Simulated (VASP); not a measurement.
CaC2:

```xyz
3
Lattice="-1.9371 1.9371 3.2138 1.9371 -1.9371 3.2138 1.9371 1.9371 -3.2138" Properties=species:S:1:pos:R:3 pbc="T T T"
Ca    0.0000    0.0000    6.4276
C     0.0000    0.0000    3.8529
C     1.9371    1.9371   -0.6391
```

The cell comes from a database or a generator and needn't be the stable form of this composition.

The cell isn't the ideal one: a relaxed cell with its volume scaled by 1.04.

| Quantity | Value |
| --- | --- |
| Program | VASP 6.6.1 |
| Task | relaxation of shape and atoms at fixed volume |
| Functional | PBEsol |
| Potentials or basis | VASP PAW PBE potentials, release 64 (Ca_sv, C) |
| Cutoff | 600 eV |
| k mesh | 10 × 10 × 10 |
| Occupations | gaussian, width 0.03 eV |
| Spin | no spin polarisation |

At the start: pressure -3.7 GPa; volume 16.08 Å³/atom.

Q: How do energy, volume and symmetry change on relaxing?

A: Over 7 steps the energy falls by 3.1 meV/atom; space group I4/mmm (No. 139, to 0.05 Å).

Step by step:
| step | energy change (eV) | largest force (eV/Å) | pressure (GPa) |
| --- | --- | --- | --- |
| 1 | 0.0000 | 1.0500 | -3.67 |
| 2 | 0.5322 | 11.2473 | 11.21 |
| 3 | -0.0086 | 0.0227 | -2.31 |
| 4 | -0.0086 | 0.0234 | -2.25 |
| 5 | -0.0086 | 0.0476 | -2.22 |
| 6 | -0.0091 | 0.0219 | -2.17 |
| 7 | -0.0092 | 0.0005 | -2.13 |

Final structure:
```
Ca C
1.0
    -1.94326    1.94326    3.19361
     1.94326   -1.94326    3.19361
     1.94326    1.94326   -3.19361
Ca C
1 2
Direct
  0.00000 0.00000 0.00000
  0.59887 0.59887 0.00000
  0.40113 0.40113 0.00000
```

Caveat: the PAW data sets were made with another functional, which shifts forces and pressure a little.

The PBEsol relaxation behind this (3 atoms in its input) took 2.6 min of wall time on one MPI rank of Intel Xeon 6975P-C (Granite Rapids). The command was `mpirun -np 1 vasp_std > vasp.out`. The host was shared with other jobs, which can slow a run.
